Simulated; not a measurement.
**Calculated quadrupolar parameters for KAlH2CO5**

The cell is a computed structure from the Materials Project (it need not be an observed phase).

Space group Cmcm (No. 63); a = 6.4608, b = 12.0013, c = 5.7220 Å.

```csv
site,Wyckoff,site symmetry,x,y,z
K,4c,m2m,0.5000,0.8467,0.2500
Al,4a,2/m..,0.0000,0.0000,0.0000
H,8g,..m,0.2811,0.9170,0.7500
C,4c,m2m,0.5000,0.7122,0.7500
O11,8g,..m,0.8039,0.9852,0.7500
O15,8f,m..,0.5000,0.6584,0.9484
O19,4c,m2m,0.5000,0.8189,0.7500
```

One atom of each set is listed; the run and its k-mesh use a cell of 20 atoms with edges of 6.81, 6.81, 5.72 Å.

All values are calculated (DFT, r2SCAN, plane waves and PAW, scalar-relativistic, 500 eV cutoff, Γ-centred 4×4×4 k-points, Fermi–Dirac smearing 0.02 eV), not measured.

Conventions: |V_zz| ≥ |V_yy| ≥ |V_xx|, η = (V_xx − V_yy)/V_zz, C_Q = eQV_zz/h.

K-41: I = 3/2, Q = 73.40 mb; ²⁷Al: I = 5/2, Q = 146.6 mb; ²H: I = 1, Q = 2.858 mb; 17O: I = 5/2, Q = -25.58 mb. Nuclear quadrupole moments: year-2017 set (Pyykkö).

| site | atoms | first shell | V_zz (10²¹ V/m²) | η | C_Q (MHz) |
| --- | --- | --- | --- | --- | --- |
| K | 2 | 6 O at 2.82–2.88 Å | 2.00 | 0.13 | 3.56 |
| Al | 2 | 6 O at 1.92 Å | 0.82 | 0.89 | 2.92 |
| H | 4 | 1 O at 0.99 Å; also 1 O at 1.84 Å | 3.40 | 0.04 | 0.235 |
| C | 2 | 3 O at 1.28–1.31 Å | 2.77 | 0.37 | – |
| O11 | 4 | 1 H at 0.99 Å, 2 Al at 1.92 Å; also 1 K at 2.82 Å | 11.21 | 0.48 | -6.93 |
| O15 | 4 | 1 C at 1.31 Å, 1 Al at 1.92 Å, angle 128°; also 1 K at 2.84 Å | 13.02 | 0.63 | -8.05 |
| O19 | 2 | 1 C at 1.28 Å; also 2 H at 1.84 Å, 2 K at 2.88 Å | -13.46 | 0.82 | 8.32 |

At H V_zz points along its bond to O (within 1°). At C V_zz stands upright on the plane through its three neighbours (within 1°). At O11 V_zz points along its shortest bond, to H (within 7°).

C has no stable isotope with a ground-state quadrupole moment in the table, so no C_Q is given.

At this cell the principal stresses reach 5 GPa in size with r2SCAN, which can matter for small gradients. The largest force is 0.7 eV/Å, so the atoms aren't at the calculated equilibrium and relaxing them would move these values. With these PAW files V_zz is typically within 2 to 3 % of all-electron values, but misses above 10 % occur on Al.

Run time: the run behind this (20 atoms in its input) took 43 s of wall time on one thread of Intel Xeon Platinum 8375C (Ice Lake). Launch command: `dft run input.yaml --threads 1 --pin off --max-ram 2560MiB --backend cpu --events-out ev --progress --plain --runs-dir out`. The host was shared, and the program was a development build.
